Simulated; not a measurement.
The system is WS2.

```
CELL_PARAMETERS angstrom
1.57900 0.91164 6.16333
-1.57900 0.91164 6.16333
0.00000 -1.82327 6.16333
ATOMIC_POSITIONS crystal
W 0.00000 0.00000 0.00000
S 0.58100 0.58100 0.58100
S 0.75030 0.75030 0.75030
```

Measurements of this composition are mostly on another form, of space group No. 194.

Base run:

| Item | Value |
| --- | --- |
| Program | unnamed code |
| Functional | PBEsol |
| Potentials or basis | all-electron LAPW, scalar-relativistic |
| Cutoff | 265 eV (chosen from the basis error) |
| Basis error allowed | 0.002 eV/atom |
| k mesh | 10 × 10 × 10 |
| Occupations | fermi-dirac, width 0.05 eV |
| Spin | no spin polarisation |
| Hubbard terms | W d U = 6 eV |

Its results: band gap on the k mesh 1.23 eV, indirect (least direct gap 1.87 eV); pressure 0.0 GPa; largest force 0.608 eV/Å.

Problem. After a change of settings the same cell gave: band gap on the k mesh 1.12 eV, indirect (least direct gap 2.06 eV); pressure -0.3 GPa; largest force 0.604 eV/Å. Which change was it?
A. hubbard terms from W d U = 6 eV to W d U = 4 eV
B. hubbard terms from W d U = 6 eV to W d U = 8 eV
C. functional from PBEsol to LDA; hubbard terms from W d U = 6 eV to none
D. functional from PBEsol to r2SCAN; hubbard terms from W d U = 6 eV to none

Solution. A.

Caveats: U is the effective U less J, on atomic orbitals that reach past the spheres; spin-orbit coupling is left out, which moves the levels of the heavy elements; the density of states is complete only up to the lowest level of the last band computed.

Cost: 7 timed runs behind this (inputs of 3 atoms) needed 53 to 77 s of wall time each (median 68 s), on 2 threads of Arm Neoverse V1 or Arm Neoverse V2. Among them: LDA band structure, 53 s; PBEsol band structure, 54 s; r2SCAN band structure, 58 s. Launch command: `dft run input.yaml --threads 2 --pin off --max-ram 8192MiB --backend cpu --events-out ev --progress --plain --runs-dir out`. This isn't a like-for-like benchmark. The hosts were shared, so the times are rough. The program was a development build.
